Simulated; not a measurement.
MnNi3:

```
CELL_PARAMETERS angstrom
3.59300 0.00000 0.00000
0.00000 3.59300 0.00000
0.00000 0.00000 3.59300
ATOMIC_POSITIONS crystal
Ni 0.50000 0.50000 0.00000
Ni 0.50000 0.00000 0.50000
Ni 0.00000 0.50000 0.50000
Mn 0.00000 0.00000 0.00000
```

* Program: an electronic-structure code
* Task: single point
* Functional: PBE
* Potentials or basis: built-in PAW
* Cutoff: 420 eV (not typed: the program's choice for these potentials)
* k mesh: 7 × 7 × 7
* Occupations: fermi-dirac, width 0.05 eV
* Spin: collinear spin, ferromagnetic start
* Starting moments: [1.0, 1.0, 1.0, 4.0] μB

On this cell: pressure -4.0 GPa; largest force zero by symmetry; net moment 4.88 μB per cell; site moments Ni +0.57; Mn +3.22 μB; band gap on the k mesh none (metal or under the smearing width).

The same run follows on a disturbed copy (atoms moved at random, drawn with an rms of 0.05 Å):

```
Ni Mn
1.0
     3.59300    0.00000    0.00000
     0.00000    3.59300    0.00000
     0.00000    0.00000    3.59300
Ni Mn
3 1
Direct
  0.50249 0.50054 0.00324
  0.49944 0.01137 0.49249
  0.98924 0.50058 0.49619
  0.99879 0.00126 0.00342
```

**Question.** What does the disturbed cell give?

**Answer.** The energy (extrapolated to zero smearing) moves by +5.7 meV/atom; pressure -3.7 GPa; largest force 0.473 eV/Å; net moment 4.89 μB per cell; site moments Ni +0.58; Mn +3.21 μB; band gap on the k mesh none (metal or under the smearing width).

Forces on the atoms (eV/Å):
```
Ni  -0.247  0.164 -0.252
Ni  -0.145 -0.321  0.316
Ni   0.346  0.162  0.191
Mn   0.047 -0.004 -0.255
```

Stress tensor (GPa, compression positive):
```
-3.70  0.12  0.10
 0.12 -3.71 -0.12
 0.10 -0.12 -3.70
```

Timing: of two timed runs behind this (PBE single point; inputs of 4 atoms), the shorter took 6.8 s of wall time and the longer 1.7 min, on 2 threads of Arm Neoverse V1. Launch command: `dft run input.yaml --threads 2 --pin off --max-ram 5120MiB --backend cpu --events-out ev --progress --plain --runs-dir out`. The hosts were shared, and the program was a development build.
